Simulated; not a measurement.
## Calculated ¹⁷O NMR of the central transition for WO3

Cell: a Materials Project structure (computed, not necessarily an observed phase), taken as it stands.

Space group Pbcn (No. 60); a = 7.3661, b = 7.7473, c = 7.5758 Å.

```csv
site,Wyckoff,site symmetry,x,y,z
W,8d,1,0.7519,0.7796,0.0261
O9,8d,1,0.7116,0.7426,0.7595
O10,8d,1,0.4995,0.7199,0.0374
O13,8d,1,0.7176,0.0057,0.0113
```

One atom of each set is listed.

All values are calculated (DFT, r2SCAN, plane waves and PAW, scalar-relativistic, 500 eV cutoff, Γ-centred 3×3×3 k-points, Fermi–Dirac smearing 0.02 eV), not measured.

¹⁷O has I = 5/2 and Q = -25.58 mb (Pyykkö 2018); at 23.5 T its Larmor frequency is ν₀ = 135.7 MHz. Only the quadrupole interaction is simulated: positions count from each site's isotropic chemical shift, and J coupling is left out, as are shift anisotropy and dipolar coupling, which fast spinning averages.

Q: Give C_Q, η, the quadrupolar product P_Q = |C_Q|(1 + η²/3)^½, the second-order isotropic shift and the breadth of the pattern (fast magic-angle spinning) for each O site.

A: 

```json
{"site": "O9", "first shell": "2 W at 1.80–2.06 Å, angle 163°", "C_Q (MHz)": "-2.24", "η": "0.47", "P_Q (MHz)": "2.32", "δ_QIS (ppm)": "-1.76", "breadth (kHz)": "0.554"}
{"site": "O10", "first shell": "2 W at 1.89–1.92 Å, angle 158°", "C_Q (MHz)": "-3.39", "η": "0.12", "P_Q (MHz)": "3.40", "δ_QIS (ppm)": "-3.76", "breadth (kHz)": "1.13"}
{"site": "O13", "first shell": "2 W at 1.77–2.14 Å, angle 164°", "C_Q (MHz)": "-1.64", "η": "0.24", "P_Q (MHz)": "1.65", "δ_QIS (ppm)": "-0.891", "breadth (kHz)": "0.275"}
```

δ_QIS = −(ν_Q²/30ν₀²)[I(I+1) − 3/4](1 + η²/3) × 10⁶ ppm with ν_Q = 3|C_Q|/[2I(2I−1)]; it falls as 1/B₀² in ppm, and the breadth as 1/B₀ in kHz.

At O9 and O13 V_zz points along the line of its two bonds (within 12°) in each case.

The largest force is 0.5 eV/Å, so the atoms aren't at the calculated equilibrium and relaxing them would move these values. Without spin–orbit coupling the gradients at and beside W can be off by some per cent, at some sites by more.

Time and hardware: a run of the calculation behind this (32 atoms in its input) needed 2.1 min (wall time) on one thread of Arm Neoverse V1. Launch command: `dft run input.yaml --threads 1 --pin off --max-ram 2560MiB --backend cpu --events-out ev --progress --plain --runs-dir out`. The host was shared with other jobs. The program was a development build.
